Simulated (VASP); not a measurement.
# SnS (Cmcm) in VASP: further runs

Runs on SnS. Level: PBEsol. Tasks: single point, relaxation of cell and atoms.

All numbers are computed with VASP 6.6.1; they aren't measurements. Logs are shortened: lines on timing, memory, paths and dates and some standing lists are left out, and cuts for length are marked.

**1. The crystal as given**

It takes space group Cmcm (No. 63, orthorhombic). Conventional cell: a = 4.148 Å, b = 11.480 Å, c = 4.177 Å, α = 90.00°, β = 90.00°, γ = 90.00°. Sn (site symmetry m2m) has 5 S at 2.63 to 2.96 Å as nearest neighbours. S (site symmetry m2m) is surrounded by 5 Sn at 2.63 to 2.96 Å.

Measurements of this composition are mostly on another form, of space group No. 62.

**2. Single point, PBEsol**

INCAR

```
SYSTEM = SnS
PREC = Accurate
ENCUT = 520
EDIFF = 1E-6
ISMEAR = 0
SIGMA = 0.02
LREAL = .FALSE.
LASPH = .TRUE.
NELM = 60
ALGO = Normal
ISIF = 2
LWAVE = .FALSE.
LCHARG = .FALSE.
GGA = PS
```

KPOINTS

```
Automatic mesh
0
G
  10 10 8
  0 0 0
```

POSCAR

```
SnS
1.0
    2.0740000000     -5.7400000000      0.0000000000
    2.0740000000      5.7400000000      0.0000000000
    0.0000000000      0.0000000000      4.1770000000
Sn S
2 2
Direct
    0.8800000000      0.1200000000      0.2500000000
    0.1200000000      0.8800000000      0.7500000000
    0.6510000000      0.3490000000      0.2500000000
    0.3490000000      0.6510000000      0.7500000000
```

Potentials or basis: VASP PAW PBE potentials, release 64 (Sn_d, S).

Command:

```console
$ cat potpaw_PBE.64/Sn_d/POTCAR potpaw_PBE.64/S/POTCAR > POTCAR
$ mpirun -np 1 vasp_std > vasp.out
```

OUTCAR:

```text
SYSTEM = SnS
   PREC = Accurate
   ENCUT = 520
   EDIFF = 1E-6
   ISMEAR = 0
   LREAL = .FALSE.
   LASPH = .TRUE.
   NELM = 60
   ISIF = 2
   GGA = PS

 ion  position               nearest neighbor table
   1  0.880  0.120  0.250-   3 2.63   4 2.96   4 2.96   4 2.96   4 2.96   2 3.46   2 3.46
   2  0.120  0.880  0.750-   4 2.63   3 2.96   3 2.96   3 2.96   3 2.96   1 3.46   1 3.46
   3  0.651  0.349  0.250-   1 2.63   2 2.96   2 2.96   2 2.96   2 2.96
   4  0.349  0.651  0.750-   2 2.63   1 2.96   1 2.96   1 2.96   1 2.96

  LATTYP: Found a base centered orthorhombic cell.
 ALAT       =     4.1480000000
 B/A-ratio  =     2.7675988428
 C/A-ratio  =     1.0069913211

  Lattice vectors:

 A1 = (   2.0740000000,  -5.7400000000,   0.0000000000)
 A2 = (   2.0740000000,   5.7400000000,   0.0000000000)
 A3 = (   0.0000000000,   0.0000000000,   4.1770000000)

Analysis of symmetry for initial positions (statically):
=====================================================================
 Subroutine PRICEL returns:
 Original cell was already a primitive cell.

 Routine SETGRP: Setting up the symmetry group for a
 base centered orthorhombic supercell.

 Subroutine GETGRP returns: Found  8 space group operations
 (whereof  4 operations were pure point group operations)
 out of a pool of  8 trial point group operations.

The static configuration has the point symmetry C_2h.
 The point group associated with its full space group is D_2h.

Analysis of symmetry for dynamics (positions and initial velocities):
=====================================================================
 Subroutine PRICEL returns:
 Original cell was already a primitive cell.

 Routine SETGRP: Setting up the symmetry group for a
 base centered orthorhombic supercell.

 Subroutine GETGRP returns: Found  8 space group operations
 (whereof  4 operations were pure point group operations)
 out of a pool of  8 trial point group operations.

The dynamic configuration has the point symmetry C_2h.
 The point group associated with its full space group is D_2h.

 Subroutine INISYM returns: Found  8 space group operations
 (whereof  4 operations are pure point group operations),
 and found     1 'primitive' translations

----------------------------------------------------------------------------------------

                                     Primitive cell

  volume of cell :      99.4524

  direct lattice vectors                    reciprocal lattice vectors
     2.074000000 -5.740000000  0.000000000     0.241080039 -0.087108014  0.000000000
     2.074000000  5.740000000  0.000000000     0.241080039  0.087108014  0.000000000
     0.000000000  0.000000000  4.177000000     0.000000000  0.000000000  0.239406272

  length of vectors
     6.103202110  6.103202110  4.177000000     0.256334530  0.256334530  0.239406272

  position of ions in fractional coordinates (direct lattice)
     0.880000000  0.120000000  0.250000000
     0.120000000  0.880000000  0.750000000
     0.651000000  0.349000000  0.250000000
     0.349000000  0.651000000  0.750000000

  ion indices of the primitive-cell ions
   primitive index   ion index
                 1           1
                 2           2
                 3           3
                 4           4

----------------------------------------------------------------------------------------

 KPOINTS: Automatic mesh

Automatic generation of k-mesh.
 Grid dimensions read from file:
 generate k-points for:   10   10    8

 Generating k-lattice:

  Cartesian coordinates                     Fractional coordinates (reciprocal lattice)
     0.024108004 -0.008710801  0.000000000     0.100000000  0.000000000  0.000000000
     0.024108004  0.008710801  0.000000000     0.000000000  0.100000000  0.000000000
     0.000000000  0.000000000  0.029925784     0.000000000  0.000000000  0.125000000

  Length of vectors
     0.025633453  0.025633453  0.029925784

  Shift w.r.t. Gamma in fractional coordinates (k-lattice)
     0.000000000  0.000000000  0.000000000

 Subroutine IBZKPT returns following result:
 ===========================================

 Found    155 irreducible k-points:

 Following reciprocal coordinates:
            Coordinates               Weight
  0.000000  0.000000  0.000000      1.000000
  0.100000 -0.000000  0.000000      4.000000
  0.200000 -0.000000  0.000000      4.000000
  0.300000 -0.000000  0.000000      4.000000
  0.400000  0.000000  0.000000      4.000000
  0.500000 -0.000000  0.000000      2.000000
[... 16 lines left out ...]
  0.300000  0.300000  0.000000      2.000000
  0.400000  0.300000  0.000000      4.000000
 [... further k-points ...]
   k-points           NKPTS =    155   k-points in BZ     NKDIM =    155   number of bands    NBANDS=     24
   number of dos      NEDOS =    301   number of ions     NIONS =      4
   total plane-waves  NPLWV =  73728
   dimension x,y,z NGX =    48 NGY =   48 NGZ =   32
   dimension x,y,z NGXF=    96 NGYF=   96 NGZF=   64
   ions per type =               2   2
   NGX,Y,Z   is equivalent  to a cutoff of  13.07, 13.07, 12.74 a.u.
   NGXF,Y,Z  is equivalent  to a cutoff of  26.15, 26.15, 25.47 a.u.
 SYSTEM =  SnS
   PREC   = accura    normal or accurate (medium, high low for compatibility)
   ISTART =      0    job   : 0-new  1-cont  2-samecut
   ICHARG =      2    charge: 1-file 2-atom 10-const
   ISPIN  =      1    spin polarized calculation?
   LNONCOLLINEAR =      F non collinear calculations
   LSORBIT =      F    spin-orbit coupling
   LASPH  =      T    aspherical Exc in radial PAW
   ENCUT  =  520.0 eV  38.22 Ry    6.18 a.u.  11.35 11.35  7.77*2*pi/ulx,y,z
   NELM   =     60;   NELMIN=  2; NELMDL= -5     # of ELM steps
   EDIFF  = 0.1E-05   stopping-criterion for ELM
   LREAL  =      F    real-space projection
   EDIFFG = 0.1E-04   stopping-criterion for IOM
   NSW    =      0    number of steps for IOM
   IBRION =     -1    ionic relax: 0-MD 1-quasi-New 2-CG
   NFREE  =      0    steps in history (QN), initial steepest desc. (CG)
   ISIF   =      2    stress and relaxation
   ISYM   =      2    0-nonsym 1-usesym 2-fastsym
   POTIM  = 0.5000    time-step for ionic-motion
   TEBEG  =    0.0;   TEEND  =   0.0 temperature during run
   PSTRESS=    0.0 pullay stress
   NELECT =      40.0000    total number of electrons
   NUPDOWN=      -1.0000    fix difference up-down
   EMIN   =  10.00;   EMAX   =-10.00  energy-range for DOS
   EFERMI =   0.00;   METHOD = LEGACY
   ISMEAR =     0;   SIGMA  =   0.02  broadening in eV -4-tet -1-fermi 0-gaus
   EFERMI_NEDOS =   21; number of points for ismear=-14 and -15
   IALGO  =     38    algorithm
   IMIX   =      4    mixing-type and parameters
     AMIX     =   0.40;   BMIX     =  1.00
     AMIX_MAG =   1.60;   BMIX_MAG =  1.00
  volume/ion in A,a.u.               =      24.86       167.78
  Fermi-wavevector in a.u.,A,eV,Ry     =   1.208435  2.283610 19.868778  1.460314
  Thomas-Fermi vector in A             =   2.344042
   LORBIT       =      0    0 simple, 1 ext, 2 COOP (PROOUT), +10 PAW based schemes
   GGA     = PS    functional components
   LHFCALC =     F    Hartree Fock is set to
   AEXX    =    0.0000 exact exchange contribution
   IVDW    =     0    specifies the selected vdW correction
   LEPSILON=     F    determine dielectric tensor
   LRPA    =     F    only Hartree local field effects (RPA)
 non-spin polarized calculation
 Gauss-broadening in eV      SIGMA  =   0.02
  energy-cutoff  :      520.00
  volume of cell :       99.45
 maximum number of plane-waves:      2702
 NGX is ok and might be reduce to    48
   NGX = 23   NGY = 23   NGZ = 15

 number of electron      39.9999999 magnetization

 Free energy of the ion-electron system (eV)
  ---------------------------------------------------
  ext. energy  EPLUGINS =         0.00000000
  ---------------------------------------------------
  free energy    TOTEN  =       -19.03422678 eV

  energy without entropy =      -19.03422678  energy(sigma->0) =      -19.03422678

 E-fermi :   5.7935     XC(G=0):  -9.9395

 val. band max:        5.6862968215   @ k =   0.3000   0.3000   0.0000
 cond. band min:       6.2623839123   @ k =   0.5000   0.5000   0.0000
 fundamental gap:      0.5760870908
 Fermi energy:         5.7934795159

 k-point     1 :       0.0000    0.0000    0.0000
  band No.  band energies     occupation
      1     -15.5045      2.00000
      2     -15.5021      2.00000
      3     -15.4823      2.00000
      4     -15.4768      2.00000
      5     -15.4749      2.00000
      6     -15.4566      2.00000
[... 16 lines left out ...]
     23       9.7300      0.00000
     24      10.0655      0.00000

 k-point     2 :       0.1000   -0.0000    0.0000
  band No.  band energies     occupation
      1     -15.5032      2.00000
      2     -15.5010      2.00000
      3     -15.4837      2.00000
      4     -15.4774      2.00000
      5     -15.4738      2.00000
      6     -15.4547      2.00000
[... 16 lines left out ...]
     23       9.7476      0.00000
     24      10.3207      0.00000

 k-point     3 :       0.2000   -0.0000    0.0000
  band No.  band energies     occupation
      1     -15.4998      2.00000
      2     -15.4982      2.00000
      3     -15.4868      2.00000
      4     -15.4792      2.00000
      5     -15.4715      2.00000
      6     -15.4501      2.00000
[... 16 lines left out ...]
     23       9.5583      0.00000
     24       9.8263      0.00000
[... 514 lines left out ...]
 k-point    23 :       0.3000    0.3000    0.0000
  band No.  band energies     occupation
      1     -15.4942      2.00000
      2     -15.4931      2.00000
      3     -15.4909      2.00000
      4     -15.4812      2.00000
      5     -15.4652      2.00000
      6     -15.4489      2.00000
[... 16 lines left out ...]
     23       7.6534      0.00000
     24       8.1052      0.00000

 k-point    24 :       0.4000    0.3000    0.0000
  band No.  band energies     occupation
      1     -15.4978      2.00000
      2     -15.4924      2.00000
      3     -15.4920      2.00000
      4     -15.4786      2.00000
      5     -15.4641      2.00000
      6     -15.4492      2.00000
[... 16 lines left out ...]
     23       7.6807      0.00000
     24       8.8281      0.00000

 [... further k-points ...]

------------------------ aborting loop because EDIFF is reached ----------------------------------------

  FORCE on cell =-STRESS in cart. coord.  units (eV):
  Direction    XX          YY          ZZ          XY          YZ          ZX
  --------------------------------------------------------------------------------------
  -------------------------------------------------------------------------------------
  Total       -2.9687415     -2.1039067     -3.0019582      0.0000000     -0.0000000      0.0000000
  in kB      -47.8264167    -33.8939319    -48.3615381      0.0000000     -0.0000000      0.0000000
  external PRESSURE =     -43.3606289 kB  Pullay stress =       0.0000000 kB

 VOLUME and BASIS-vectors are now :
 -----------------------------------------------------------------------------
  energy-cutoff  :      520.00
  volume of cell :       99.45
      direct lattice vectors                 reciprocal lattice vectors
     2.074000000 -5.740000000  0.000000000     0.241080039 -0.087108014  0.000000000
     2.074000000  5.740000000  0.000000000     0.241080039  0.087108014  0.000000000
     0.000000000  0.000000000  4.177000000     0.000000000  0.000000000  0.239406272

 POSITION                                       TOTAL-FORCE (eV/Angst)
 -----------------------------------------------------------------------------------
      2.07400     -4.36240      1.04425         0.000000      0.483828     -0.000000
      2.07400      4.36240      3.13275         0.000000     -0.483828     -0.000000
      2.07400     -1.73348      1.04425         0.000000     -0.092275      0.000000
      2.07400      1.73348      3.13275         0.000000      0.092275      0.000000
 -----------------------------------------------------------------------------------
    total drift:                               -0.000000     -0.000000      0.000000

  FREE ENERGIE OF THE ION-ELECTRON SYSTEM (eV)
  ---------------------------------------------------
  free  energy   TOTEN  =       -19.0342267796 eV

  energy  without entropy=      -19.0342267796  energy(sigma->0) =      -19.03422678
```

Wall time 2.5 min (1 thread of Intel Xeon 6975P-C (Granite Rapids), shared host); peak memory 0.46 GiB.

What came out:

```yaml
Free_energy: -19.0342 eV
Pressure: -4.3 GPa
Largest_force: 0.484 eV/Å
Band_gap_on_the_k_mesh: 0.58 eV, indirect (least direct gap 1.13 eV)
```

Forces on the atoms (eV/Å):
```
Sn   0.000  0.484  0.000
Sn   0.000 -0.484  0.000
S    0.000 -0.092  0.000
S    0.000  0.092  0.000
```

Caveat: the PAW data sets were made with another functional, which shifts forces and pressure a little; spin-orbit coupling is left out, which moves the levels of the heavy elements; the cell was measured hot, at 905 K. A k mesh can miss the band edges.

**3. Relaxation of cell and atoms, PBEsol**

INCAR

```
ALGO = Normal
EDIFF = 1E-7
EDIFFG = -0.005
ENCUT = 580
GGA = PS
IBRION = 2
ISIF = 3
ISMEAR = 0
LASPH = T
LCHARG = F
LREAL = F
LWAVE = F
NELM = 60
NSW = 90
PREC = Accurate
SIGMA = 0.02
```

KPOINTS

```
k-points
0
Gamma
  10 10 8
```

POSCAR is that of step 2.

Potentials or basis: VASP PAW PBE potentials, release 64 (Sn, S).

Command:

```console
$ cat potpaw_PBE.64/Sn/POTCAR potpaw_PBE.64/S/POTCAR > POTCAR
$ mpirun -np 1 vasp_std > vasp.out
```

It took 21 min on 1 thread of Intel Xeon 6975P-C (Granite Rapids), shared host; peak memory 0.45 GiB.

The run converged. Its results:

```
Free energy                            : -19.1711 eV
Relaxed volume                         : 22.96 Å³/atom
Relaxed cell                           : a = 5.994 Å, b = 5.994 Å, c = 4.032 Å, α = 90.00°, β = 90.00°, γ = 140.66°
Space group after relaxing (to 0.05 Å) : Cmcm (No. 63)
Energy gained by relaxing              : 32.5 meV/atom
Ionic steps                            : 23
Pressure after relaxing                : 0.0 GPa
Largest force after relaxing           : 0.004 eV/Å
Band gap on the k mesh                 : none (metal or under the smearing width)
```

Forces in eV/Å, atoms in the order of the input:
```
Sn   0.000 -0.004  0.000
Sn   0.000  0.004  0.000
S    0.000  0.002  0.000
S    0.000 -0.002  0.000
```

The path:
```csv
step,energy change (eV),largest force (eV/Å),pressure (GPa),volume (Å³)
1,0.0000,0.4745,-4.44,99.45
2,-0.1030,0.3785,2.05,89.86
3,-0.1186,0.2401,0.10,92.24
4,-0.1268,0.0599,0.06,91.88
5,-0.1268,0.0584,0.06,91.88
6,-0.1274,0.0502,-0.01,91.98
7,-0.1287,0.0449,-0.22,92.26
8,-0.1277,0.0474,-0.62,92.84
9,-0.1289,0.0456,-0.33,92.43
10,-0.1293,0.0293,-0.24,92.31
11,-0.1297,0.0268,-0.05,92.08
12,-0.1297,0.0301,0.01,92.00
13,-0.1298,0.0240,0.01,91.98
14,-0.1299,0.0058,0.02,91.91
15,-0.1299,0.0041,0.02,91.89
16,-0.1300,0.0041,0.00,91.91
17,-0.1300,0.0039,-0.04,91.93
18,-0.1300,0.0040,-0.03,91.93
19,-0.1301,0.0063,0.00,91.88
20,-0.1301,0.0079,0.02,91.84
21,-0.1301,0.0073,0.02,91.85
22,-0.1301,0.0068,0.01,91.86
23,-0.1301,0.0036,0.00,91.85
```

Final structure:
```
Sn S
1.0
     2.01782   -5.64412    0.00000
     2.01782    5.64412    0.00000
     0.00000    0.00000    4.03242
Sn S
2 2
Direct
  0.87711 0.12289 0.25000
  0.12289 0.87711 0.75000
  0.64736 0.35264 0.25000
  0.35264 0.64736 0.75000
```

Levels at points of the mesh, in eV from the Fermi level:
```csv
k point,band 7,band 8,band 9,band 10,band 11,band 12,band 13,band 14
"(0.00, 0.00, 0.00)",-3.82,-2.97,-2.39,-0.96,3.12,3.80,3.97,4.60
"(0.50, 0.00, 0.00)",-2.58,-2.35,-1.08,-0.24,1.03,1.12,1.19,2.40
"(0.50, 0.50, 0.00)",-2.95,-2.43,-2.35,-0.98,-0.03,3.26,3.46,4.04
"(0.00, 0.00, 0.50)",-2.44,-2.44,-0.55,-0.55,0.70,0.70,1.54,1.54
"(0.50, 0.00, 0.50)",-4.60,-4.60,-2.27,-2.27,2.22,2.22,4.60,4.60
"(0.50, 0.50, 0.50)",-2.33,-2.33,-1.36,-1.36,1.73,1.73,2.13,2.13
```

Caveat: the PAW data sets were made with another functional, which shifts forces and pressure a little.
